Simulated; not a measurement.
## 73Ge fingerprints of the forms of LiAlGeO4

The numbers come from a DFT calculation (r2SCAN, plane waves and PAW, scalar-relativistic, 500 eV cutoff). Q(73Ge) = -196.0 mb, I = 9/2. The cells come from the COD and the Materials Project (computed, not necessarily observed phases), with the atoms as given or relaxed (PBE, cell held). Calculated pressures reach 2 GPa in size and forces 0.5 eV/Å in them. Spin–orbit coupling is left out.

(1) Rank the structures by their largest 73Ge |C_Q|, smallest first.
A. R-3, 42 atoms in the cell run; Ge site: 4 O at 1.75–1.81 Å
B. R3, 42 atoms in the cell run; Ge sites: (1) 4 O at 1.75–1.76 Å. (2) 4 O at 1.74–1.76 Å.

Results:

(1) B (10.5 MHz), A (34.4 MHz).

Cost: of two timed runs behind this, the shorter took 78 s of wall time and the longer 88 s, on one thread of Intel Xeon Platinum 8488C (Sapphire Rapids). Shared hosts; development build.
